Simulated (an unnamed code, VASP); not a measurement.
# InAs in VASP and in the unnamed code

```
In As
1.0
     4.31140    0.00000    0.00000
    -2.15570    3.73378    0.00000
     0.00000    0.00000    7.08879
In As
2 2
Cartesian
  2.1557 1.2446 3.5486
  0.0000 2.4892 0.0042
  2.1557 1.2446 6.2021
  0.0000 2.6392 2.6577
```

Change from the starting cell: one atom moved.

Alike in both runs: task single point; functional PBE; k mesh 12 × 12 × 6; occupations gaussian, width 0.1 eV; no spin polarisation.

```csv
,VASP,unnamed code
version,VASP 6.6.1,unnamed code
potentials or method,"VASP PAW PBE potentials, release 64 (In_d, As)","scalar-relativistic, plane waves, PAW"
plane-wave cutoff (eV),520,420
valence electrons in the cell,36,56
```

```csv
,VASP,unnamed code,unnamed code less VASP
gap on the k mesh at the Fermi level (eV),none,none,-
pressure (GPa),2.3,2.2,-0.07
largest component of the traceless stress (GPa),1.85,1.85,-0.004
rms of the force components (eV/Å),0.542,0.541,-0.0018
```

Atom by atom the forces differ by 0.002 eV/Å (rms over components). A gap of «none» marks a metal or a gap that the smearing closes. The functional is the same, so the differences come from potentials, cutoffs and numerics. The two sets of potentials don't hold the same shells in valence.

Caveats: forces of over 1 eV/Å show positions far from the minimum, so gaps and moduli don't describe the material at rest.
